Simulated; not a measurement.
Clean, relaxed (111) surface of K, space group Fm-3m (No. 225) (top face towards +c; atoms held fixed, by place in the list: 1):

```yaml
crystal:
  lattice:
    - [4.65224, 0.00000, 0.00000]
    - [-2.32612, 4.02896, 0.00000]
    - [0.00000, 0.00000, 20.79854]
  atoms:
    - { symbol: K, position: [0.66667, 0.33333, 0.40868] }
    - { symbol: K, position: [0.33333, 0.66667, 0.59132] }
```

All numbers below come from an electronic-structure code, DFT PBEsol, scalar-relativistic, plane waves, PAW. Plane waves to 420 eV, a k mesh through Γ of 6×6×1 on the computed 2-atom cell and Gaussian smearing (0.10 eV); no spin polarisation. A dipole correction removes the field between periodic images along c.

H (atom) is adsorbed on the top face, one adsorbate per 18.7 Å², and relaxed from 3 starting sites (fractions of a and b). E_ads counts from the clean slab and the free adsorbate (spin-polarised where it has unpaired electrons); negative means bound. Heights count from the highest slab atom after relaxation. Δφ is the top face's. Δp counts per cell along +c. Bonded neighbours lie within 1.25 times the sum of covalent radii (1.35 for H) and, on that scale, within 12 % of the closest. With the adsorbate the cell is lengthened along c to keep the vacuum.

| start | ends at | E_ads (eV) | height (Å) | shortest contact | Δφ (eV) | Δp (e·Å) |
| --- | --- | --- | --- | --- | --- | --- |
| top (K) at (0.33, 0.67) | (0.33, 0.67), 1 bonded neighbour (K) | -0.71 | 2.21 | H–K 2.21 Å | +4.19 | -0.445 |
| hollow (K-K-K) at (0.00, 0.00), 1.0 Å under the top layer | (0.00, 0.00), 3 bonded neighbours (K) | -2.48 | 0.00 | H–K 2.69 Å | -0.09 | +0.032 |
| bridge (K-K) at (0.83, 0.67) | (0.66, 0.33), 3 bonded neighbours (K) | -2.55 | -0.07 | H–K 2.69 Å | -0.84 | +0.109 |

Among the sites tried, the lowest end comes from the bridge (K-K) at (0.83, 0.67) start; other sites may lie lower.

Each end is the local minimum or symmetric point that its start leads to. This isn't the usual crystal structure of K. The slab is only 3.8 Å thick, so the energies aren't converged with thickness.

For at least one of the starts the bottom face's work function also shifts by over 0.1 eV: the slab is too thin to screen the adsorbate, so the work functions aren't converged with thickness.

The adsorbed runs have no spin polarisation, so weakly bound open-shell ends lie too high.

Wall times, where recorded: PBEsol cell relaxation, 3.1 s on one thread of Intel Xeon 6975P-C (Granite Rapids); PBEsol single point, 27 s on one thread (processor not recorded); PBEsol relaxation (4 runs, 2 to 3 atoms), 7.5 s to 1.7 min each on one thread (processor not recorded). Launch command of the longest: `dft run input.yaml --threads 1 --pin off --max-ram 3072MiB --backend cpu --events-out ev --progress --plain --runs-dir out`. Each time covers all that its run computed. Some hosts were shared with other jobs. The program was a development build.
